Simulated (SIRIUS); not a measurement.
Crystal: TiAu.

```
Au Ti
1.0
     2.98648    0.00000    0.00000
    -1.49324    2.58636    0.00000
     0.00000    0.00000    4.55402
Au Ti
1 1
Direct
  0.33333 0.66667 0.50000
  0.00000 0.00000 0.00000
```

Measurements of this composition are mostly on another form, of space group No. 51.

| Item | Value |
| --- | --- |
| Program | SIRIUS 7.12.0 |
| Task | single point |
| Functional | PBE |
| Potentials or basis | all-electron FP-LAPW |
| Cutoff | 183 eV |
| Basis | apw+lo standard |
| k mesh | 10 × 10 × 6 |
| Occupations | fermi-dirac, width 0.05 eV |
| Spin | no spin polarisation |

On this cell: largest force under 0.003 eV/Å; band gap on the k mesh none (metal or under the smearing width).

The same run follows on a disturbed copy (atoms moved at random):

```xyz
2
Lattice="2.9865 0.0000 0.0000 -1.4932 2.5864 0.0000 0.0000 0.0000 4.5540" Properties=species:S:1:pos:R:3 pbc="T T T"
Au   -0.0238    1.6998    2.2946
Ti    0.0233    0.0347   -0.0276
```

Q: What changes?

A: The energy (extrapolated to zero smearing) moves by +6.1 meV/atom; largest force 0.304 eV/Å; band gap on the k mesh none (metal or under the smearing width).

Forces on the atoms (eV/Å):
```
Au   0.092  0.131 -0.259
Ti  -0.092 -0.131  0.258
```

Time and hardware: of two timed runs behind this (PBE single point; inputs of 2 atoms), the shorter needed 1.7 min of wall time and the longer 5.7 min, on one thread of Arm Neoverse V2. The hosts were shared with other jobs, which can slow a run.
